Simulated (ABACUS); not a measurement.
LiO:

```
O Li
1.0
     2.67161    0.00000    0.00000
     0.00000    2.67161    0.00000
     0.00000    0.00000    2.13188
O Li
1 1
Cartesian
  1.3358 1.3358 1.0659
  0.0000 0.0000 0.0000
```

The cell comes from a database or a generator and needn't be the stable form of this composition.

| Property | Result |
| --- | --- |
| Program | ABACUS 3.10.1 |
| Task | single point |
| Functional | PBEsol |
| Potentials or basis | PseudoDojo NC SR 0.4.1 PBEsol standard |
| Cutoff | 1143 eV |
| Density cutoff | 4572 eV |
| Basis | plane waves |
| k mesh | 10 × 10 × 12 |
| Occupations | fermi-dirac, width 0.05 eV |
| Spin | no spin polarisation |

On this cell: pressure -5.8 GPa; largest force under 0.003 eV/Å; band gap on the k mesh none (metal or under the smearing width).

The same run follows on a disturbed copy (atoms moved at random, drawn with an rms of 0.05 Å):

```
O Li
1.0
     2.67161    0.00000    0.00000
     0.00000    2.67161    0.00000
     0.00000    0.00000    2.13188
O Li
1 1
Cartesian
  1.3427 1.3011 1.0536
  0.0386 0.0438 -0.0383
```

Problem. What does the disturbed cell give?

Solution. The energy (extrapolated to zero smearing) moves by +2.7 meV/atom; pressure -5.4 GPa; largest force 0.123 eV/Å; band gap on the k mesh none (metal or under the smearing width).

Forces on the atoms (eV/Å):
```
O    0.047  0.110 -0.026
Li  -0.047 -0.110  0.026
```

Stress tensor (GPa, compression positive):
```
-3.56  0.30 -0.06
 0.30 -3.72 -0.14
-0.06 -0.14 -9.00
```

Caveats: an odd number of electrons without spin polarisation forces a metal; a magnetic or distorted state may lie lower.

Timing: of two timed runs behind this (PBEsol single point; inputs of 2 atoms), the shorter took 4.3 s of wall time and the longer 25 s, on 4 MPI ranks of Intel Xeon 6975P-C (Granite Rapids). Launch command: `OMP_NUM_THREADS=1 mpirun -np 4 abacus > log`. The hosts were shared, so the times are rough.
